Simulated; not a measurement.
## Does relaxation matter for the field gradients of ZrO2 with arsenic replacing O?

Start: a supercell of ZrO2 (baddeleyite type, P2_1/c) built from an entry of the Crystallography Open Database (COD; perhaps a calculated or model structure), with all atoms left at the host's positions.

```yaml
crystal:
  lattice:
    - [-5.99646, 5.20230, 5.25516]
    - [4.30094, -5.20230, 5.25516]
    - [5.99646, 5.20230, -5.25516]
  atoms:
    - { symbol: Zr, position: [0.12435, 0.24260, 0.15795] }
    - { symbol: Zr, position: [0.62435, 0.74260, 0.15795] }
    - { symbol: Zr, position: [0.62435, 0.24260, 0.65795] }
    - { symbol: Zr, position: [0.12435, 0.74260, 0.65795] }
    - { symbol: Zr, position: [0.41535, 0.50740, 0.63175] }
    - { symbol: Zr, position: [0.91535, 0.00740, 0.63175] }
    - { symbol: Zr, position: [0.91535, 0.50740, 0.13175] }
    - { symbol: Zr, position: [0.41535, 0.00740, 0.13175] }
    - { symbol: Zr, position: [0.87565, 0.75740, 0.84205] }
    - { symbol: Zr, position: [0.37565, 0.25740, 0.84205] }
    - { symbol: Zr, position: [0.37565, 0.75740, 0.34205] }
    - { symbol: Zr, position: [0.87565, 0.25740, 0.34205] }
    - { symbol: Zr, position: [0.58465, 0.49260, 0.36825] }
    - { symbol: Zr, position: [0.08465, 0.99260, 0.36825] }
    - { symbol: Zr, position: [0.08465, 0.49260, 0.86825] }
    - { symbol: Zr, position: [0.58465, 0.99260, 0.86825] }
    - { symbol: O, position: [0.61755, 0.46410, 0.60245] }
    - { symbol: O, position: [0.11755, 0.96410, 0.60245] }
    - { symbol: O, position: [0.11755, 0.46410, 0.10245] }
    - { symbol: O, position: [0.61755, 0.96410, 0.10245] }
    - { symbol: O, position: [0.13835, 0.28590, 0.40345] }
    - { symbol: O, position: [0.63835, 0.78590, 0.40345] }
    - { symbol: O, position: [0.63835, 0.28590, 0.90345] }
    - { symbol: O, position: [0.13835, 0.78590, 0.90345] }
    - { symbol: O, position: [0.38245, 0.53590, 0.39755] }
    - { symbol: O, position: [0.88245, 0.03590, 0.39755] }
    - { symbol: O, position: [0.88245, 0.53590, 0.89755] }
    - { symbol: O, position: [0.38245, 0.03590, 0.89755] }
    - { symbol: O, position: [0.86165, 0.71410, 0.59655] }
    - { symbol: O, position: [0.36165, 0.21410, 0.59655] }
    - { symbol: O, position: [0.36165, 0.71410, 0.09655] }
    - { symbol: O, position: [0.86165, 0.21410, 0.09655] }
    - { symbol: As, position: [0.33890, 0.20785, 0.20045] }
    - { symbol: O, position: [0.83890, 0.70785, 0.20045] }
    - { symbol: O, position: [0.83890, 0.20785, 0.70045] }
    - { symbol: O, position: [0.33890, 0.70785, 0.70045] }
    - { symbol: O, position: [0.49260, 0.54215, 0.88105] }
    - { symbol: O, position: [0.99260, 0.04215, 0.88105] }
    - { symbol: O, position: [0.99260, 0.54215, 0.38105] }
    - { symbol: O, position: [0.49260, 0.04215, 0.38105] }
    - { symbol: O, position: [0.66110, 0.79215, 0.79955] }
    - { symbol: O, position: [0.16110, 0.29215, 0.79955] }
    - { symbol: O, position: [0.16110, 0.79215, 0.29955] }
    - { symbol: O, position: [0.66110, 0.29215, 0.29955] }
    - { symbol: O, position: [0.50740, 0.45785, 0.11895] }
    - { symbol: O, position: [0.00740, 0.95785, 0.11895] }
    - { symbol: O, position: [0.00740, 0.45785, 0.61895] }
    - { symbol: O, position: [0.50740, 0.95785, 0.61895] }
```

Sites (sets of like atoms) are named by element and the number of their first atom in this list.

Computed with an electronic-structure code: DFT, PBE, plane waves and PAW, scalar-relativistic, collinear spin, 420 eV cutoff, Γ-centred 3×3×3 k-points, Fermi–Dirac smearing 0.01 eV. Start moments as typed (μB): 1 on each As, none on the rest.

The largest force at the start is 14 eV/Å. Relaxing the ions at fixed cell moves them by 1.072 Å at most (atom 33, As) and 0.213 Å rms.

| site | atom | moved (Å) | first shell before | first shell after | V_zz before (10²¹ V/m²) | η before |
| --- | --- | --- | --- | --- | --- | --- |
| Zr1 | 1 | 0.273 | 1 As at 2.05 Å, 6 O at 2.06–2.27 Å | 6 O at 2.06–2.33 Å, 1 As at 2.53 Å | 4.15 | 0.99 |
| Zr2 | 2 | 0.069 | 7 O at 2.05–2.27 Å | 7 O at 2.01–2.26 Å | 5.26 | 0.25 |
| Zr3 | 3 | 0.062 | 7 O at 2.05–2.27 Å | 7 O at 2.05–2.31 Å | 5.20 | 0.22 |
| Zr5 | 5 | 0.044 | 7 O at 2.05–2.27 Å | 7 O at 2.08–2.28 Å | 5.19 | 0.17 |
| Zr8 | 8 | 0.326 | 6 O at 2.05–2.27 Å, 1 As at 2.06 Å | 6 O at 2.10–2.25 Å, 1 As at 2.48 Å | -6.30 | 0.88 |
| Zr9 | 9 | 0.063 | 7 O at 2.05–2.27 Å | 7 O at 2.03–2.29 Å | 5.18 | 0.24 |
| Zr10 | 10 | 0.020 | 7 O at 2.05–2.27 Å | 7 O at 2.06–2.25 Å | 5.23 | 0.20 |
| Zr11 | 11 | 0.062 | 7 O at 2.05–2.27 Å | 7 O at 2.05–2.25 Å | 5.32 | 0.14 |
| Zr13 | 13 | 0.057 | 6 O at 2.05–2.27 Å, 1 As at 2.16 Å | 6 O at 2.05–2.24 Å, 1 As at 2.85 Å | 4.58 | 0.43 |
| Zr14 | 14 | 0.075 | 7 O at 2.05–2.27 Å | 7 O at 2.07–2.31 Å, 1 As at 2.76 Å | 5.17 | 0.15 |
| O19 | 19 | 0.093 | 4 Zr at 2.15–2.27 Å | 4 Zr at 2.08–2.25 Å | 1.10 | 0.60 |
| O25 | 25 | 0.089 | 4 Zr at 2.15–2.27 Å | 4 Zr at 2.13–2.28 Å | 4.29 | 0.43 |
| As | 33 | 1.072 | 3 Zr at 2.05–2.16 Å | 4 Zr at 2.48–2.85 Å; also 2 Zr at 3.18–3.24 Å | 31.0 | 0.83 |
| O41 | 41 | 0.254 | 3 Zr at 2.05–2.16 Å | 3 Zr at 2.04–2.19 Å | 1.00 | 0.53 |
| O45 | 45 | 0.092 | 3 Zr at 2.05–2.16 Å | 3 Zr at 2.05–2.20 Å | 1.34 | 0.28 |
| O46 | 46 | 0.445 | 3 Zr at 2.05–2.16 Å | 3 Zr at 2.03–2.33 Å | -1.59 | 0.69 |

Q: What are V_zz and η after the relaxation?

A: 

| site | atom | V_zz after | η after | change of V_zz |
| --- | --- | --- | --- | --- |
| Zr1 | 1 | -6.69 | 0.76 | – |
| Zr2 | 2 | -4.82 | 0.99 | – |
| Zr3 | 3 | 5.92 | 0.92 | +0.72 |
| Zr5 | 5 | 5.15 | 0.45 | -0.04 |
| Zr8 | 8 | -7.53 | 0.45 | – |
| Zr9 | 9 | 6.35 | 0.64 | +1.17 |
| Zr10 | 10 | 5.87 | 0.74 | +0.64 |
| Zr11 | 11 | -3.19 | 0.98 | – |
| Zr13 | 13 | 8.37 | 0.51 | +3.79 |
| Zr14 | 14 | -4.73 | 0.97 | – |
| O19 | 19 | 1.57 | 0.12 | +0.47 |
| O25 | 25 | 1.24 | 0.36 | – |
| As | 33 | 32.9 | 0.39 | – |
| O41 | 41 | 1.90 | 0.95 | +0.90 |
| O45 | 45 | 1.97 | 0.94 | +0.63 |
| O46 | 46 | -1.11 | 0.92 | +0.48 |

The largest change of V_zz along a kept axis is on Zr13, from 4.58 to 8.37. The whole tensor moves most on As, by 54.01 along its most changed direction. In per cent, |V_zz| changes by -1 to +83 on Zr, -30 to +90 on O (all sites that start above 0.5, bar those whose gradient vanishes or changes sign or whose main axis turns by over 40°). Where |V_zz| stays above 0.1 and the axes keep their order, η moves most on O45, from 0.28 to 0.94. On Zr10, Zr3, Zr5, Zr9, Zr16, Zr6, Zr7, O17 (not all in the table) V_xx and V_yy change places (or their axes turn by over 50°), so the two values of η hide a larger change. On As, Zr8, Zr11, Zr2, Zr14, O25, Zr1, O20 and 9 more sites (not all in the table) the largest principal value lies along another axis in the second run, so the two V_zz can't be compared directly. The table leaves out 32 of the 48 sites, with |V_zz| up to 7.85; their tensors move by 4.02 at most along any direction. The statements above cover all sites. The host's own positions weren't relaxed first, so part of the change far from the defect can be the host's relaxation.

The defect repeats with the cell of 48 atoms, so it feels its images: sites between two images don't show the values beside a lone defect, and zeros or small values of η there can come from the images' arrangement. O and Zr carry a gradient in the pure host already, so the values there aren't the defect's effect alone. Without spin–orbit coupling (the program notes it for Zr) the gradients can shift by some per cent, and by up to a factor of two, as the program warns. The run lost most of its start moments on As; a state with other moments may lie lower.
Before: With a gap of 0.1 eV on this mesh, small gradients can still move by 0.1 × 10²¹ V/m² or more as the k-mesh gets denser. The cell keeps the host's lattice, where the PBE pressure is 14 GPa. The neighbours have not yet relaxed around the defect (largest force 14 eV/Å), so the values at and beside it are those of a strained start, not of the defect in a real crystal.
After: With a gap of 0.6 eV on this mesh, small gradients can still move by 0.1 × 10²¹ V/m² or more as the k-mesh gets denser. The cell keeps the host's lattice, where the PBE pressure is 7 GPa.

Cost: of two timed runs behind this (inputs of 48 atoms), the shorter needed 5.3 min of wall time and the longer 27 min, on 4 threads of Intel Xeon Platinum 8259CL (Skylake/Cascade Lake). Launch command: `dft run input.yaml --threads 4 --pin off --max-ram 10240MiB --backend cpu --events-out ev --progress --plain --runs-dir out`. The machines were shared, so the times are rough. The program was a development build.
